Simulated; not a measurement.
A (010) slab of BaSn (Cmcm (No. 63)), 8 planes, outer planes Sn (top) and Ba (bottom), with 8 atoms (Ba4Sn4) in a surface cell of A = 25.329 Å², as cut from the bulk:

```xyz
8
Lattice="4.7249 0.0000 0.0000 0.0000 5.3607 0.0000 0.0000 0.0000 26.9356" Properties=species:S:1:pos:R:3 pbc="T T T"
Ba    1.1812    0.0000    7.5000
Ba    3.5437    2.6804   10.4298
Sn    1.1812    0.0000   11.2110
Sn    3.5437    0.0000   13.0772
Ba    1.1812    2.6804   13.8584
Ba    3.5437    0.0000   16.7882
Sn    1.1812    2.6804   17.5694
Sn    3.5437    2.6804   19.4356
```

Level of theory: DFT PBE, scalar-relativistic, plane waves, PAW. Cutoff 420 eV; k points 7×7×1 on the computed 8-atom cell (Γ-centred); Gaussian smearing, width 0.10 eV; no spin polarisation. A dipole correction removes the field between periodic images along c.

Against the same 8 atoms in the bulk, the slab as cut lies 3.193 eV higher and the relaxed slab 3.160 eV higher.

Question: Work out the surface energy before and after relaxation.

Answer: The slab has two faces, so γ = (E_slab − N·E_bulk)/(2A), the mean of both. As cut: 3.193/(2 × 25.329) = 0.0630 eV/Å², and 1 eV/Å² = 16.02 J/m², so γ = 1.01 J/m². Relaxed: 3.160/(2 × 25.329) = 0.0624 eV/Å² = 1.00 J/m². Relaxation recovers 1.0 % of the cost of cutting.

Question: What is the ideal work of this cut, per area?

Answer: Griffith's ideal work is 2γ: 2.02 J/m² if the new faces stay rigid, 2.00 J/m² if they relax. Other cuts parallel to this plane can cost less. One thickness was run, 8 planes, so γ can still shift with it.

Wall times, where recorded: PBE single point (2 runs, 4 to 8 atoms), 27 to 78 s each; PBE cell relaxation (4 atoms), 2.6 min; PBE relaxation (8 atoms), 7.2 min. They ran on one thread (processor not recorded). Each time covers all that its run computed. The program was a development build.
